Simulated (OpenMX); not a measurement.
# CuO in OpenMX: the effect of volume scale

Crystal: CuO.

```
Cu O
1.0
     0.00000    2.02827    2.02827
     2.02827    0.00000    2.02827
     2.02827    2.02827    0.00000
Cu O
1 1
Direct
  0.02950 0.02810 0.90803
  0.47050 0.47190 0.59197
```

The cell comes from a database or a generator and needn't be the stable form of this composition.

Alike in all runs:

- Program: OpenMX 3.8.5
- Task: single point
- Functional: PBE
- Potentials or basis: OpenMX 2013 PBE set, Cu6.0H-s3p2d2, O6.0-s2p2d1, grid cutoff 500 Ry
- k mesh: 9 × 9 × 9
- Occupations: fermi-dirac, width 0.05 eV
- Spin: no spin polarisation

| volume scale | pressure (GPa) |
| --- | --- |
| 0.88 | 62.8 |
| 0.92 | 46.6 |
| 0.96 | 33.4 |
| 1 | ? |
| 1.04 | 14.1 |
| 1.08 | 6.7 |

What does the run with volume scale 1 give?

Pressure 22.9 GPa.

Worked out: A parabola through the other rows of the pressure, of slope -249 GPa per unit of volume scale there, gives 22.4 GPa, against the run's 22.9.

Caveats: the basis of atomic orbitals isn't converged, which shifts pressures, moduli and gaps; an odd number of electrons without spin polarisation forces a metal; a magnetic or distorted state may lie lower; the run has no spin polarisation; the cell as given lies far from equilibrium (some runs); the real-space grid is too coarse here: the forces don't sum to zero and aren't listed, and the energy moves when atoms move against the grid (some runs).

Cost: 6 timed runs behind this (PBE single point; inputs of 2 atoms) needed 60 to 70 s of wall time each (median 64 s), on one thread of Arm Neoverse V2. Launch command: `openmx CuO.dat -nt 1 > CuO.std`. The hosts were shared, so the times are rough.
